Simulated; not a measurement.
Crystal: ThSi2.

```xyz
3
Lattice="3.9850 0.0000 0.0000 -1.9925 3.4511 0.0000 0.0000 0.0000 4.2200" Properties=species:S:1:pos:R:3 pbc="T T T"
Th    0.0000    0.0000    0.0000
Si    1.9925    1.1504    2.1100
Si    0.0000    2.3007    2.1100
```

Base run:

| Property | Result |
| --- | --- |
| Program | unnamed code |
| Functional | LDA |
| Potentials or basis | built-in PAW |
| Cutoff | 420 eV |
| Density cutoff | 1680 eV |
| k mesh | 8 × 8 × 6 |
| Occupations | gaussian, width 0.02 eV |
| Spin | no spin polarisation |

Its results: band gap on the k mesh none (metal or under the smearing width); pressure 1.3 GPa.

Q: The run is repeated on the same cell with these changes: functional from LDA to PBEsol; occupations from gaussian, width 0.02 eV to fermi-dirac, width 0.05 eV. What comes out?

A: Band gap on the k mesh none (metal or under the smearing width); pressure 3.5 GPa.

Caveats: spin-orbit coupling is left out, which moves the levels of the heavy elements; the PAW data sets come from PBE, with cores solved anew for the run's functional, which leaves a small shift of forces and pressure.

Not every run made on this cell is shown here.

Wall times with 3 atoms in the input: LDA single point, 1.1 s on 2 threads of Arm Neoverse V2; PBEsol band structure, 3.7 s on 2 threads of Arm Neoverse V1. Each time covers all that its run computed. The hosts were shared, so the times are rough. The program was a development build.
